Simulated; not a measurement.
CdTe (F-43m), a sublattice moved along a line

These are results of DFT PBEsol, scalar-relativistic, plane waves, PAW, not measurements. Settings: plane waves to 420 eV, k-mesh 8×8×8 (Γ-centred), Gaussian smearing 0.05 eV. Spin–orbit coupling is left out, which matters for the heavy elements here. No spin polarisation. Energies are free energies at this smearing, counted from the undisturbed cell; pressure is positive in compression.

The starting cell (relaxed at this level):

```xyz
2
Lattice="0.0000 3.2447 3.2447 3.2447 0.0000 3.2447 3.2447 3.2447 0.0000" Properties=species:S:1:pos:R:3 pbc="T T T"
Cd    0.0000    0.0000    0.0000
Te    4.8670    4.8670    4.8670
```

Every Te atom is moved by x along the Cartesian unit vector (0.707, 0.707, 0.000); the cell and all other atoms stay fixed.

```
  x (Å)  ΔE (meV/cell) force along x on the moved atoms (eV/Å) pressure (GPa) gap on the mesh (eV)
-0.1000           22.0                                     0.44             0.1                  0.59
-0.0500            5.5                                     0.22             0.0                  0.61
 0.0000            0.0                                     0.00             0.0                  0.65
 0.0125            0.3                                    -0.05             0.0                  0.64
 0.0250            1.4                                    -0.11             0.0                  0.63
 0.0375            3.1                                    -0.16             0.0                  0.62
 0.0625            8.6                                    -0.27             0.1                  0.61
 0.0750           12.3                                    -0.33             0.1                  0.60
 0.0875           16.8                                    -0.39             0.1                  0.59
```

By symmetry 0.1000 repeats -0.1000, -0.0750 repeats 0.0750, 0.0500 repeats -0.0500, -0.0250 repeats 0.0250 in energy, with the opposite slope along the path.

Cost: 9 runs of about 0.76 core-minutes in all, on AMD EPYC 9R45 (Zen 5) (shared hosts).